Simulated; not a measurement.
## LaNi2P2 under changes of volume

One of the cells (15.465 Å³/atom); the others are scaled copies at fixed shape and fractional positions:

```xyz
5
Lattice="-2.0035 2.0035 4.8160 2.0035 -2.0035 4.8160 2.0035 2.0035 -4.8160" Properties=species:S:1:pos:R:3 pbc="T T T"
La    0.0000    0.0000    0.0000
Ni    2.0035    0.0000    2.4080
Ni    0.0000    2.0035    2.4080
P     0.0000    0.0000    6.0104
P     0.0000    0.0000    3.6216
```

* Program: an electronic-structure code
* Functional: PBEsol
* Potentials or basis: built-in PAW
* Cutoff: 420 eV (not typed: the program's choice for these potentials)
* k mesh: 9 × 9 × 9
* Occupations: fermi-dirac, width 0.05 eV
* Spin: collinear spin, ferromagnetic start
* Starting moments: [0.0, 1.0, 1.0, 0.0, 0.0] μB

```csv
volume (Å³/atom),energy over the lowest point (meV/atom),pressure (GPa),largest force (eV/Å)
14.537,?,?,?
14.847,0.00,-0.5,0.725
15.156,3.93,-3.5,0.780
15.465,13.33,-6.2,0.831
15.774,27.58,-8.5,0.877
16.084,46.12,-10.6,0.919
16.393,68.44,-12.4,0.957
```

What does the run at 14.537 Å³/atom give?

Energy over the lowest point 2.23 meV/atom; pressure 2.9 GPa; largest force 0.662 eV/Å.

Worked out: A Birch-Murnaghan fit of order 3 (a polynomial in V^(-2/3)) to the other rows has its minimum at 14.80 Å³/atom, just outside them, with B0 = V·E''(V) = 156 GPa and B' = 4.8 at fixed shape and positions, which overstates the stiffness. It gives 2.25 meV/atom at 14.537 Å³/atom, against the run's 2.23, and -dE/dV = 2.9 GPa, against 2.9.

Energies are extrapolated to zero smearing.

Caveats: the PAW data sets come from PBE, with cores solved anew for the run's functional, which leaves a small shift of forces and pressure; the starting moments weren't kept.

Timing: 7 timed runs behind this (PBEsol single point; inputs of 5 atoms) took 15 to 21 s of wall time each (median 18 s), on 2 threads of AMD EPYC 7R13 (Zen 3). Launch command: `dft run input.yaml --threads 2 --pin off --max-ram 5632MiB --backend cpu --events-out ev --progress --plain --runs-dir out`. The hosts were shared with other jobs. The program was a development build.
